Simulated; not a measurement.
InSe:

```
In Se
1.0
     4.04733    0.00000    0.00000
    -2.02366    3.50509    0.00000
     0.00000    0.00000   18.05206
In Se
4 4
Direct
  0.33333 0.66667 0.07739
  0.33333 0.66667 0.92261
  0.00000 0.00000 0.42261
  0.00000 0.00000 0.57739
  0.33333 0.66667 0.35298
  0.33333 0.66667 0.64702
  0.66667 0.33333 0.14700
  0.66667 0.33333 0.85300
```

Measurements of this composition are mostly on another form, of space group No. 160.

* Program: an electronic-structure code
* Task: relaxation of cell and atoms
* Functional: revPBE
* Potentials or basis: built-in PAW
* Cutoff: 420 eV (not typed: the program's choice for these potentials)
* k mesh: 8 × 8 × 2
* Occupations: fermi-dirac, width 0.05 eV
* Spin: no spin polarisation

At the start: volume 32.01 Å³/atom.

**Question.** How do energy, volume and symmetry change on relaxing?

**Answer.** It ends after 15 steps and the volume is 41.18 Å³/atom (+28.6 %); space group P-6m2 (No. 187, to 0.05 Å).

The path:
```tsv
step	energy change (eV)	largest force (eV/Å)	volume (Å³)
1	0.0000	0.3079	256.09
2	-0.0631	0.2680	282.70
3	-0.1343	0.0479	285.36
4	-0.1523	0.0224	284.83
5	-0.1644	0.0249	290.86
6	-0.1708	0.0310	302.23
7	-0.1716	0.0011	302.66
8	-0.1716	0.0010	302.15
9	-0.1813	0.0016	302.15
10	-0.1834	0.0057	306.55
11	-0.1854	0.0176	318.33
12	-0.1858	0.0019	320.69
13	-0.1854	0.0052	328.82
14	-0.1854	0.0051	329.46
15	-0.1888	0.0048	329.46
```

Final structure:
```xyz
8
Lattice="4.1329 0.0000 0.0000 -2.0664 3.5792 0.0000 0.0000 0.0000 22.2722" Properties=species:S:1:pos:R:3 pbc="T T T"
In    0.0000    2.3861    1.4260
In    0.0000    2.3861   20.8462
In    0.0000    0.0000    9.7101
In    0.0000    0.0000   12.5621
Se    0.0000    2.3861    8.4430
Se    0.0000    2.3861   13.8291
Se    2.0664    1.1931    2.6930
Se    2.0664    1.1931   19.5792
```

Caveat: the volume moved by over 15 %; the plane-wave basis is chosen anew once the cell has moved, so the energies of steps on either side of that aren't comparable; this functional lacks dispersion, which binds the layers, so the pressure and a relaxed spacing across them are unreliable, and here the layers came unbound; the PAW data sets come from PBE, with cores solved anew for the run's functional, which leaves a small shift of forces and pressure.

Cost: the revPBE cell relaxation behind this (8 atoms in its input) took 3.7 min of wall time on 4 threads of Arm Neoverse V1, with a peak memory of 1 GiB. The command was `dft run input.yaml --threads 4 --pin off --max-ram 11264MiB --backend cpu --events-out ev --progress --plain --runs-dir out`. The host was shared, and the program was a development build.
